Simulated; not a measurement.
**Equation of state of Ta2C**

```
Ta C
1.0
     3.10590    0.00000    0.00000
    -1.55295    2.68979    0.00000
     0.00000    0.00000    4.94640
Ta C
2 1
Direct
  0.33333 0.66667 0.25201
  0.66667 0.33333 0.74799
  0.00000 0.00000 0.00000
```

The cell comes from COD entry 8101059, which wasn't checked; take it as a given geometry.

No spin–orbit coupling, which matters for the heavy atoms here.

Methods: DFT, LDA, all-electron LAPW, scalar-relativistic; DFT, LDA, PAW with the program's default frozen-core files, scalar-relativistic.

For LAPW: a Γ-centred 15×15×8 k mesh, Fermi–Dirac smearing of 0.03 eV, basis error target 1 meV/atom, no spin polarisation. PAW takes a cutoff of 420 eV at this cell (files made with PBE, cores remade for this functional). The runs share mesh, smearing and spin set-up. Plane-wave (PAW) pressures include the program's estimate of the Pulay term.

The cell above is scaled evenly, with fractional coordinates and shape held.

```json
{"V/V(cell)": "0.9400", "V (Å³/atom)": "12.948", "P, LAPW (GPa)": "10.30", "P, PAW (GPa)": "10.59", "free energy over the lowest listed, PAW (meV/atom)": "12.8"}
{"V/V(cell)": "0.9600", "V (Å³/atom)": "13.223", "P, LAPW (GPa)": "3.40", "P, PAW (GPa)": "3.61", "free energy over the lowest listed, PAW (meV/atom)": "0.7"}
{"V/V(cell)": "0.9800", "V (Å³/atom)": "13.499", "P, LAPW (GPa)": "-2.80", "P, PAW (GPa)": "-2.67", "free energy over the lowest listed, PAW (meV/atom)": "0.0"}
{"V/V(cell)": "0.9900", "V (Å³/atom)": "13.637", "P, LAPW (GPa)": "-5.67", "P, PAW (GPa)": "-5.57", "free energy over the lowest listed, PAW (meV/atom)": "3.5"}
{"V/V(cell)": "1.0000", "V (Å³/atom)": "13.774", "P, LAPW (GPa)": "-8.39", "P, PAW (GPa)": "-8.32", "free energy over the lowest listed, PAW (meV/atom)": "9.5"}
{"V/V(cell)": "1.0100", "V (Å³/atom)": "13.912", "P, LAPW (GPa)": "-10.98", "P, PAW (GPa)": "-10.92", "free energy over the lowest listed, PAW (meV/atom)": "17.8"}
{"V/V(cell)": "1.0200", "V (Å³/atom)": "14.050", "P, LAPW (GPa)": "-13.42", "P, PAW (GPa)": "-13.40", "free energy over the lowest listed, PAW (meV/atom)": "28.3"}
{"V/V(cell)": "1.0400", "V (Å³/atom)": "14.325", "P, LAPW (GPa)": "-17.95", "P, PAW (GPa)": "-17.97", "free energy over the lowest listed, PAW (meV/atom)": "55.3"}
{"V/V(cell)": "1.0600", "V (Å³/atom)": "14.601", "P, LAPW (GPa)": "-22.02", "P, PAW (GPa)": "-22.07", "free energy over the lowest listed, PAW (meV/atom)": "89.8"}
```

(1) What do Birch–Murnaghan fits to the pressures give?

Results:

(1) LAPW: V0 = 13.37 Å³/atom, B0 = 300 GPa, B0′ = 4.1; PAW: V0 = 13.38 Å³/atom, B0 = 303 GPa, B0′ = 4.2.

Timing: 18 timed runs behind this (inputs of 3 atoms) took 5.3 s to 3.5 min of wall time each (median 1.7 min), on one thread of various Arm Neoverse and Intel Xeon processors. Launch command: `dft run input.yaml --threads 1 --pin off --max-ram 4096MiB --backend cpu --events-out ev --progress --plain --runs-dir out`. The hosts were shared, so the times are rough. The program was a development build.
